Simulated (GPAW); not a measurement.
W:

```
CELL_PARAMETERS angstrom
0.00000 2.03000 2.03000
2.03000 0.00000 2.03000
2.03000 2.03000 0.00000
ATOMIC_POSITIONS crystal
W 0.00000 0.00000 0.00000
```

This isn't the form of W at room conditions, which is bcc.

- Program: GPAW 26.7.0
- Task: relaxation of cell and atoms
- Functional: r2SCAN
- Potentials or basis: GPAW PAW data sets (gpaw-data 1.2.1)
- Cutoff: 600 eV
- Basis: pw
- k mesh: 7 × 7 × 7
- Occupations: fermi-dirac, width 0.05 eV
- Spin: collinear spin, ferromagnetic start
- Starting moments: [0.5] μB
- Hubbard terms: W d U = 5.3 eV

At the start: pressure 5.1 GPa; volume 16.73 Å³/atom.

Q: Where does the relaxation end?

A: Over 3 steps the energy falls by 5.0 meV/atom and the volume is 17.07 Å³/atom (+2.0 %); space group Fm-3m (No. 225, to 0.05 Å); moment 0.67 μB per cell.

The path:
```tsv
step	energy change (eV)	largest force (eV/Å)	pressure (GPa)	volume (Å³)
1	0.0000	0.0000	5.07	16.73
2	-0.0048	0.0000	-0.72	17.11
3	-0.0050	0.0000	-0.04	17.07
```

Final structure:
```yaml
crystal:
  lattice:
    - [0.00000, 2.04345, 2.04345]
    - [2.04345, 0.00000, 2.04345]
    - [2.04345, 2.04345, 0.00000]
  atoms:
    - { symbol: W, position: [0.00000, 0.00000, 0.00000] }
```

Caveat: the k mesh is coarse (spacing up to 0.38 Å⁻¹), so the values aren't converged; each step starts from the last one's moments, so a moment once lost doesn't come back; the real-space grid changes only in steps as the cell moves; the PAW data sets were made with another functional, which shifts forces and pressure a little; the U is typed as a test and isn't derived for this compound.

The r2SCAN+U cell relaxation behind this needed 2.9 min on one thread of Arm Neoverse V1. The host was shared with other jobs.
